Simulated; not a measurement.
All numbers below come from an electronic-structure code, DFT PBE, scalar-relativistic, plane waves, PAW.

Cutoff 420 eV; k points 8×8×6 on the computed 4-atom cell (Γ-centred); Gaussian smearing, width 0.02 eV; no spin polarisation.

Structure with the computed forces (eV/Å) in the last three columns:

```xyz
4
Lattice="3.8354 0.0000 0.0000 0.0000 3.8354 0.0000 0.0000 0.0000 5.4375" Properties=species:S:1:pos:R:3:forces:R:3 pbc="T T T" pressure_GPa=-9.12
Na    1.9177    1.9177    2.7188    0.0000    0.0000    0.0000
C     0.0000    0.0000    3.5121    0.0000    0.0000  -10.7470
C     0.0000    0.0000    1.9254    0.0000    0.0000   10.7470
Au    0.0000    0.0000    0.0000    0.0000    0.0000    0.0000
```

Stress tensor (GPa, compression positive):

```
  0.25   0.00   0.00
  0.00   0.25   0.00
  0.00   0.00 -27.86
```

Spin–orbit coupling is left out, which can shift energies with elements as heavy as these. The smearing is narrow for a metal on this mesh.

Cost: the PBE single point behind this (4 atoms in its input) took 2.9 s (wall time) on one thread (processor not recorded). Launch command: `dft run input.yaml --threads 1 --pin off --max-ram 1331MiB --backend cpu --events-out ev --progress --plain --runs-dir out`. The program was a development build.
